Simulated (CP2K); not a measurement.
# MgSe: equation of state with PBE

MgSe:

```xyz
2
Lattice="3.8544 0.0000 0.0000 1.9272 3.3380 0.0000 1.9272 1.1127 3.1471" Properties=species:S:1:pos:R:3 pbc="T T T"
Se    3.8544    2.2254    1.5736
Mg    0.0000    0.0000    0.0000
```

| Item | Value |
| --- | --- |
| Program | CP2K 2026.2 |
| Task | equation of state |
| Functional | PBE |
| Potentials or basis | POTENTIAL_UZH Se GTH-PBE-q6, Mg GTH-PBE-q10; TZVP-MOLOPT-PBE-GTH basis |
| Density cutoff | 19048 eV |
| k mesh | 8 × 8 × 8 |
| Occupations | fermi-dirac, width 0.05 eV |
| Spin | no spin polarisation |

```yaml
Equilibrium_volume: "21.48 Å³/atom (rough: see the caveat)"
Bulk_modulus: 58 GPa (rough)
```

Energy against volume, from the lowest point:
```
volume (Å³/atom)  energy (meV/atom)
          19.031              62.13
          19.436              41.78
          19.841              25.96
          20.246              14.24
          20.651               6.23
          21.056               1.59
          21.461               0.00
```

All runs of the series together: 2.8 min on 1 thread of Arm Neoverse V1, with other jobs on the host.

Caveat: the minimum lies near or beyond the end of the volumes run; the basis of atomic orbitals isn't converged, which shifts pressures, moduli and gaps.
